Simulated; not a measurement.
Crystal: SiO2.

```
Si O
1.0
     4.23317    0.00000    0.00000
     0.00000    4.23317    0.00000
     0.00000    0.00000    2.69349
Si O
2 4
Direct
  0.00000 0.00000 0.00000
  0.50000 0.50000 0.50000
  0.80684 0.19316 0.50000
  0.30684 0.30684 0.00000
  0.19316 0.80684 0.50000
  0.69316 0.69316 0.00000
```

The cell comes from a database or a generator and needn't be the stable form of this composition.

Base run:

- Program: an electronic-structure code
- Functional: r2SCAN
- Potentials or basis: built-in PAW
- Cutoff: 500 eV (not typed: the program's choice for these potentials)
- k mesh: 6 × 6 × 10
- Occupations: fermi-dirac, width 0.05 eV
- Spin: no spin polarisation

Its results: band gap on the k mesh 5.97 eV, direct; pressure -9.6 GPa; largest force 0.099 eV/Å.

The run is repeated on the same cell with these changes: functional from r2SCAN to LDA; cutoff from 500 eV (not typed: the program's choice for these potentials) to 420 eV (not typed: the program's choice for these potentials). What comes out?

Band gap on the k mesh 5.01 eV, direct; pressure -14.1 GPa; largest force 0.139 eV/Å.

r2SCAN gives the wider gap, since meta-GGAs in the generalised Kohn-Sham scheme recover part of the derivative discontinuity.

Caveats: the PAW data sets come from PBE, with cores solved anew for the run's functional, which leaves a small shift of forces and pressure; the density of states is complete only up to the lowest level of the last band computed.

A k mesh can miss the band edges.

Of two timed runs behind this (inputs of 6 atoms), the shorter took 8.6 s of wall time and the longer 13 s, on 2 threads of Intel Xeon Platinum 8488C (Sapphire Rapids). Launch command: `dft run input.yaml --threads 2 --pin off --max-ram 5632MiB --backend cpu --events-out ev --progress --plain --runs-dir out`. The hosts were shared with other jobs. The program was a development build.
